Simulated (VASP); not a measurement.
# ScAlN2 (I4_1/amd) in VASP: further runs

Runs on ScAlN2. Level: PBE. Tasks: single point.

Everything below comes from runs of VASP 6.6.1. Logs are shortened: lines on timing, memory, paths and dates and some standing lists are left out, and cuts for length are marked.

**1. The undisturbed crystal**

The structure is tetragonal, space group I4_1/amd (No. 141). Conventional cell: a = 4.399 Å, b = 4.399 Å, c = 8.397 Å, α = 90.00°, β = 90.00°, γ = 90.00°. Around Sc (site symmetry -4m2) lie 6 N at 2.20 Å. Al (site symmetry -4m2) is surrounded by 6 N at 1.99 to 2.20 Å. Around N (site symmetry 2mm) lie 3 Al at 1.99 to 2.20 Å and 3 Sc at 2.20 Å.

The cell comes from a database or a generator and needn't be the stable form of this composition.

**2. Single point, PBE**

File INCAR:

```
SYSTEM = ScAlN2
ADDGRID  = .FALSE.      
ALGO     = Normal         ! electronic algorithm
EDIFF    = 1E-7           ! SCF threshold, eV
ENCUT    = 460            ! plane-wave cutoff, eV
GGA      = PE             ! functional
ISIF     = 2              ! what is computed and relaxed
ISMEAR   = 0              ! smearing method
LASPH    = .TRUE.         ! aspherical terms in the spheres
LCHARG   = .FALSE.        ! write CHGCAR
LREAL    = Auto         
LWAVE    = .FALSE.        ! write WAVECAR
NELM     = 100            ! most SCF steps
PREC     = Accurate       ! precision mode
SIGMA    = 0.05           ! smearing width, eV
```

File KPOINTS:

```
k-points
0
G
  4 4 4
  0 0 0
```

File POSCAR:

```
ScAlN2
1.0
   -2.1994840000      2.1994840000      4.1986215000
    2.1994840000     -2.1994840000      4.1986215000
    2.1994840000      2.1994840000     -4.1986215000
Sc Al N
2 2 4
Direct
    0.0249300000      0.0218680000      0.0351080000
    0.7198370000      0.2671030000      0.4923180000
    0.4765170000      0.5115960000     -0.0129080000
    0.2484910000      0.7593750000      0.5245910000
    0.7367600000      0.7096570000     -0.0236770000
    0.0068390000      0.5017400000      0.4914030000
    0.2796040000      0.2446150000      0.0075380000
    0.4969160000      0.9859050000      0.4975910000
```

Potentials or basis: VASP PAW PBE potentials, release 64 (Sc_sv, Al, N).

Command:

```
$ cat potpaw_PBE.64/Sc_sv/POTCAR potpaw_PBE.64/Al/POTCAR potpaw_PBE.64/N/POTCAR > POTCAR
$ mpirun -np 1 vasp_std > vasp.out
```

OUTCAR:

```text
SYSTEM = ScAlN2
   EDIFF = 1E-7
   ENCUT = 460
   GGA = PE
   ISIF = 2
   ISMEAR = 0
   LASPH = .TRUE.
   LREAL = Auto
   NELM = 100
   PREC = Accurate

 Found     36 irreducible k-points:

 Following reciprocal coordinates:
            Coordinates               Weight
  0.000000  0.000000  0.000000      1.000000
  0.250000  0.000000  0.000000      2.000000
  0.000000  0.250000  0.000000      2.000000
  0.000000  0.250000 -0.250000      2.000000
  0.250000  0.000000 -0.250000      2.000000
  0.500000  0.000000  0.000000      1.000000
   k-points           NKPTS =     36   k-points in BZ     NKDIM =     36   number of bands    NBANDS=     29
   number of dos      NEDOS =    301   number of ions     NIONS =      8
   total plane-waves  NPLWV =  64000
   dimension x,y,z NGX =    40 NGY =   40 NGZ =   40
   dimension x,y,z NGXF=    80 NGYF=   80 NGZF=   80
   ions per type =               2   2   4
   NGX,Y,Z   is equivalent  to a cutoff of  12.73, 12.73, 12.73 a.u.
   NGXF,Y,Z  is equivalent  to a cutoff of  25.45, 25.45, 25.45 a.u.
 SYSTEM =  ScAlN2
   PREC   = accura    normal or accurate (medium, high low for compatibility)
   ISTART =      0    job   : 0-new  1-cont  2-samecut
   ICHARG =      2    charge: 1-file 2-atom 10-const
   ISPIN  =      1    spin polarized calculation?
   LNONCOLLINEAR =      F non collinear calculations
   LSORBIT =      F    spin-orbit coupling
   LASPH  =      T    aspherical Exc in radial PAW
   ENCUT  =  460.0 eV  33.81 Ry    5.81 a.u.   9.14  9.14  9.14*2*pi/ulx,y,z
   NELM   =    100;   NELMIN=  2; NELMDL= -5     # of ELM steps
   EDIFF  = 0.1E-06   stopping-criterion for ELM
   LREAL  =      T    real-space projection
   EDIFFG = 0.1E-05   stopping-criterion for IOM
   NSW    =      0    number of steps for IOM
   IBRION =     -1    ionic relax: 0-MD 1-quasi-New 2-CG
   NFREE  =      0    steps in history (QN), initial steepest desc. (CG)
   ISIF   =      2    stress and relaxation
   ISYM   =      2    0-nonsym 1-usesym 2-fastsym
   POTIM  = 0.5000    time-step for ionic-motion
   TEBEG  =    0.0;   TEEND  =   0.0 temperature during run
   PSTRESS=    0.0 pullay stress
   NELECT =      48.0000    total number of electrons
   NUPDOWN=      -1.0000    fix difference up-down
   EMIN   =  10.00;   EMAX   =-10.00  energy-range for DOS
   EFERMI =   0.00;   METHOD = LEGACY
   ISMEAR =     0;   SIGMA  =   0.05  broadening in eV -4-tet -1-fermi 0-gaus
   EFERMI_NEDOS =   21; number of points for ismear=-14 and -15
   IALGO  =     38    algorithm
   IMIX   =      4    mixing-type and parameters
     AMIX     =   0.40;   BMIX     =  1.00
     AMIX_MAG =   1.60;   BMIX_MAG =  1.00
  volume/ion in A,a.u.               =      10.16        68.54
  Fermi-wavevector in a.u.,A,eV,Ry     =   1.373681  2.595880 25.674176  1.886999
  Thomas-Fermi vector in A             =   2.499176
   LORBIT       =      0    0 simple, 1 ext, 2 COOP (PROOUT), +10 PAW based schemes
   GGA     = PE    functional components
   LHFCALC =     F    Hartree Fock is set to
   AEXX    =    0.0000 exact exchange contribution
   IVDW    =     0    specifies the selected vdW correction
   LEPSILON=     F    determine dielectric tensor
   LRPA    =     F    only Hartree local field effects (RPA)
 non-spin polarized calculation
 Gauss-broadening in eV      SIGMA  =   0.05
  energy-cutoff  :      460.00
  volume of cell :       81.25
 maximum number of plane-waves:      1854
 NGX is ok and might be reduce to    40
   NGX = 19   NGY = 19   NGZ = 19

 number of electron      48.0000001 magnetization

 Free energy of the ion-electron system (eV)
  ---------------------------------------------------
  ext. energy  EPLUGINS =         0.00000000
  ---------------------------------------------------
  free energy    TOTEN  =       -64.22169598 eV

  energy without entropy =      -64.22169598  energy(sigma->0) =      -64.22169598

 E-fermi :   7.2661     XC(G=0): -11.9081

 val. band max:        7.0142870141   @ k =   0.0000   0.0000   0.0000
 cond. band min:       8.3399840345   @ k =   0.5000   0.5000   0.5000
 fundamental gap:      1.3256970204
 Fermi energy:         7.2660891447

 k-point     1 :       0.0000    0.0000    0.0000
  band No.  band energies     occupation
      1     -40.8381      2.00000
      2     -40.4930      2.00000
      3     -19.7803      2.00000
      4     -19.5894      2.00000
      5     -19.5658      2.00000
      6     -19.3009      2.00000
[... 21 lines left out ...]
     28      10.9545      0.00000
     29      11.2624      0.00000

 k-point     2 :       0.2500    0.0000    0.0000
  band No.  band energies     occupation
      1     -40.8326      2.00000
      2     -40.4981      2.00000
      3     -19.7715      2.00000
      4     -19.6214      2.00000
      5     -19.6012      2.00000
      6     -19.2866      2.00000
[... 21 lines left out ...]
     28      11.6680      0.00000
     29      11.8306      0.00000

 k-point     3 :       0.0000    0.2500    0.0000
  band No.  band energies     occupation
      1     -40.8346      2.00000
      2     -40.4960      2.00000
      3     -19.7731      2.00000
      4     -19.6311      2.00000
      5     -19.5750      2.00000
      6     -19.3030      2.00000
[... 21 lines left out ...]
     28      11.6131      0.00000
     29      11.7956      0.00000

 k-point     4 :       0.0000    0.2500   -0.2500
  band No.  band energies     occupation
      1     -40.8351      2.00000
      2     -40.4954      2.00000
      3     -19.8039      2.00000
      4     -19.6139      2.00000
      5     -19.5926      2.00000
      6     -19.2906      2.00000
[... 21 lines left out ...]
     28      11.4534      0.00000
     29      11.6774      0.00000

 k-point     5 :       0.2500    0.0000   -0.2500
  band No.  band energies     occupation
      1     -40.8348      2.00000
      2     -40.4958      2.00000
      3     -19.7762      2.00000
      4     -19.6318      2.00000
      5     -19.5737      2.00000
      6     -19.3026      2.00000
[... 21 lines left out ...]
     28      11.6078      0.00000
     29      11.7630      0.00000

 k-point     6 :       0.5000    0.0000    0.0000
  band No.  band energies     occupation
      1     -40.8270      2.00000
      2     -40.5033      2.00000
      3     -19.7629      2.00000
      4     -19.6731      2.00000
      5     -19.6131      2.00000
      6     -19.2680      2.00000
[... 21 lines left out ...]
     28      11.8037      0.00000
     29      11.9404      0.00000

 [... further k-points ...]

------------------------ aborting loop because EDIFF is reached ----------------------------------------

  FORCE on cell =-STRESS in cart. coord.  units (eV):
  Direction    XX          YY          ZZ          XY          YZ          ZX
  --------------------------------------------------------------------------------------
  -------------------------------------------------------------------------------------
  Total        2.7248496      2.2732285      0.9911936      0.2733697      1.5353599      0.0108715
  in kB       53.7334570     44.8275849     19.5461285      5.3907932     30.2769725      0.2143837
  external PRESSURE =      39.3690568 kB  Pullay stress =       0.0000000 kB

 VOLUME and BASIS-vectors are now :
 -----------------------------------------------------------------------------
  energy-cutoff  :      460.00
  volume of cell :       81.25
      direct lattice vectors                 reciprocal lattice vectors
    -2.199484000  2.199484000  4.198621500     0.000000000  0.227326046  0.119086705
     2.199484000 -2.199484000  4.198621500     0.227326046  0.000000000  0.119086705
     2.199484000  2.199484000 -4.198621500     0.227326046  0.227326046  0.000000000

 POSITION                                       TOTAL-FORCE (eV/Angst)
 -----------------------------------------------------------------------------------
      0.07048      0.08395      0.04908        -0.708550     -1.501038     -1.371632
      0.08706      2.07863      2.07673        -1.343556      2.535747      0.781594
      2.24825      2.09394      0.00429         0.005737      0.846730     -0.341531
      2.27751      0.03015      2.02909        -0.144433     -0.347153      1.029602
      2.08779      2.20702      1.97375         2.073468      0.049494      0.070449
      2.16936     -0.00769      0.07212         0.663492      0.644487      0.289453
     -0.06038      0.09354      2.16935        -0.242849     -2.048908      0.581298
      2.16997      0.01892      4.13661        -0.303310     -0.179359     -1.039233
 -----------------------------------------------------------------------------------
    total drift:                                0.001709     -0.000696      0.000121

  FREE ENERGIE OF THE ION-ELECTRON SYSTEM (eV)
  ---------------------------------------------------
  free  energy   TOTEN  =       -64.2216959779 eV

  energy  without entropy=      -64.2216959779  energy(sigma->0) =      -64.22169598
```

OSZICAR:

```text
N       E                     dE             d eps       ncg     rms          rms(c)
DAV:   1     0.619522723282E+03    0.61952E+03   -0.20142E+04  2088   0.157E+03
DAV:   2     0.447100642917E+02   -0.57481E+03   -0.56343E+03  2368   0.574E+02
DAV:   3    -0.698420403429E+02   -0.11455E+03   -0.10986E+03  3553   0.204E+02
DAV:   4    -0.767365088404E+02   -0.68945E+01   -0.68634E+01  3296   0.537E+01
DAV:   5    -0.768822192832E+02   -0.14571E+00   -0.14503E+00  3296   0.958E+00    0.257E+01
DAV:   6    -0.642240992657E+02    0.12658E+02   -0.70687E+01  3208   0.610E+01    0.106E+01
DAV:   7    -0.643146483340E+02   -0.90549E-01   -0.34685E+00  3312   0.162E+01    0.700E+00
DAV:   8    -0.642402955323E+02    0.74353E-01   -0.54824E-01  3016   0.542E+00    0.986E-01
DAV:   9    -0.642229671972E+02    0.17328E-01   -0.68052E-02  3216   0.172E+00    0.500E-01
DAV:  10    -0.642215842485E+02    0.13829E-02   -0.14243E-02  3112   0.104E+00    0.140E-01
DAV:  11    -0.642216883362E+02   -0.10409E-03   -0.91131E-04  3504   0.267E-01    0.620E-02
DAV:  12    -0.642216988611E+02   -0.10525E-04   -0.16459E-04  3160   0.101E-01    0.224E-02
DAV:  13    -0.642216979711E+02    0.89001E-06   -0.57129E-05  3424   0.759E-02    0.163E-02
DAV:  14    -0.642216962500E+02    0.17211E-05   -0.17619E-05  3216   0.347E-02    0.510E-03
DAV:  15    -0.642216960281E+02    0.22188E-06   -0.35959E-06  3280   0.129E-02    0.199E-03
DAV:  16    -0.642216959779E+02    0.50194E-07   -0.42828E-07  2232   0.679E-03
   1 F= -.64221696E+02 E0= -.64221696E+02  d E =-.426342E-14
```

stdout:

```text
POSCAR found type information on POSCAR ScAlN
 POSCAR found :  3 types and       8 ions
 scaLAPACK will be used
 -----------------------------------------------------------------------------
|                                                                             |
|                                                                             |
|     You have a (more or less) 'small supercell' and for smaller cells       |
|     it is recommended to use the reciprocal-space projection scheme!        |
|     The real-space optimization is not efficient for small cells and it     |
|     is also less accurate ...                                               |
|     Therefore, set LREAL=.FALSE. in the INCAR file.                         |
|                                                                             |
 -----------------------------------------------------------------------------

 LDA part: xc-table for (Slater+PW92), standard interpolation
 POSCAR, INCAR and KPOINTS ok, starting setup
 FFT: planning ... GRIDC
 FFT: planning ... GRID_SOFT
 FFT: planning ... GRID
 WAVECAR not read
 entering main loop
```

Wall time 4.6 min (1 thread of Intel Xeon Platinum 8259CL at 2.50GHz (Skylake/Cascade Lake), shared host); peak memory 0.26 GiB.

These settings aren't checked as converged: the numbers below hold their error.

What came out:

```
Free energy            : -64.2217 eV
Pressure               : 3.9 GPa
Largest force          : 2.974 eV/Å
Band gap on the k mesh : 1.33 eV, indirect (least direct gap 1.77 eV)
```

Caveat: the k mesh is coarse (spacing up to 0.50 Å⁻¹), so the values aren't converged; the cutoff is under 1.25 times the usual one of these potentials, so pressure, stress and relaxed cells hold a basis-set (Pulay) error.

**3. Single point, PBE**

INCAR, as its differences from that of step 2:

```diff
@@ -3,3 +3,3 @@
 ALGO     = Normal         ! electronic algorithm
-EDIFF    = 1E-7           ! SCF threshold, eV
+EDIFF    = 0.001          ! SCF threshold, eV
 ENCUT    = 460            ! plane-wave cutoff, eV
@@ -10,3 +10,3 @@
 LCHARG   = .FALSE.        ! write CHGCAR
-LREAL    = Auto         
+LREAL    = .FALSE.        ! projectors in reciprocal space
 LWAVE    = .FALSE.        ! write WAVECAR
```

KPOINTS is that of step 2.

POSCAR is that of step 2.

Potentials or basis: VASP PAW PBE potentials, release 64 (Sc_sv, Al, N).

Command:

```
$ cat potpaw_PBE.64/Sc_sv/POTCAR potpaw_PBE.64/Al/POTCAR potpaw_PBE.64/N/POTCAR > POTCAR
$ mpirun -np 1 vasp_std > vasp.out
```

Run time: 83 s. Hardware: 1 thread of Intel Xeon Platinum 8259CL at 2.50GHz (Skylake/Cascade Lake), shared host; peak memory 0.27 GiB.

These settings aren't checked as converged: the numbers below hold their error.

What came out:

| Item | Value |
| --- | --- |
| Free energy | -64.2203 eV |
| Pressure | 4.0 GPa |
| Largest force | 2.970 eV/Å |
| Band gap on the k mesh | 1.32 eV, indirect (least direct gap 1.77 eV) |

Caveat: the k mesh is coarse (spacing up to 0.50 Å⁻¹), so the values aren't converged; the cutoff is under 1.25 times the usual one of these potentials, so pressure, stress and relaxed cells hold a basis-set (Pulay) error.

**4. The reference run**

An earlier run on the cell as given: functional PBE; potentials or basis VASP PAW PBE potentials, release 64 (Sc_sv, Al, N); cutoff 520 eV; k mesh 9 × 9 × 9; occupations fermi-dirac, width 0.05 eV; no spin polarisation.

* Pressure: 0.0 GPa
* Band gap on the k mesh: 1.00 eV, indirect (least direct gap 1.05 eV)
